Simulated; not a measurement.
YRh:

```
Rh Y
1.0
     3.40700    0.00000    0.00000
     0.00000    3.40700    0.00000
     0.00000    0.00000    3.40700
Rh Y
1 1
Direct
  0.00000 0.00000 0.00000
  0.50000 0.50000 0.50000
```

```yaml
Program: an electronic-structure code
Task: relaxation of cell and atoms
Functional: revPBE
Potentials_or_basis: all-electron LAPW, scalar-relativistic
Basis_error_allowed: 0.001 eV/atom
k_mesh: 8 × 8 × 8
Occupations: fermi-dirac, width 0.05 eV
Spin: no spin polarisation
```

At the start: volume 19.77 Å³/atom.

Question: How do energy, volume and symmetry change on relaxing?

Answer: Over 4 steps the energy falls by 13.1 meV/atom and the volume is 20.66 Å³/atom (+4.5 %); space group Pm-3m (No. 221, to 0.05 Å).

Step by step:
```tsv
step	energy change (eV)	largest force (eV/Å)	volume (Å³)
1	0.0000	0.0000	39.55
2	-0.0258	0.0000	41.50
3	-0.0261	0.0000	41.33
4	-0.0261	0.0000	41.33
```

Final structure:
```
CELL_PARAMETERS angstrom
3.45740 0.00000 0.00000
0.00000 3.45740 0.00000
0.00000 0.00000 3.45740
ATOMIC_POSITIONS crystal
Rh 0.00000 0.00000 0.00000
Y 0.50000 0.50000 0.50000
```

Cost: the revPBE cell relaxation behind this (2 atoms in its input) needed 47 s on one thread of Arm Neoverse V1, with a peak memory of 0.34 GiB. Command: `dft run input.yaml --threads 1 --pin off --max-ram 3072MiB --backend cpu --events-out ev --progress --plain --runs-dir out`. The host was shared, so the time is rough. The program was a development build.
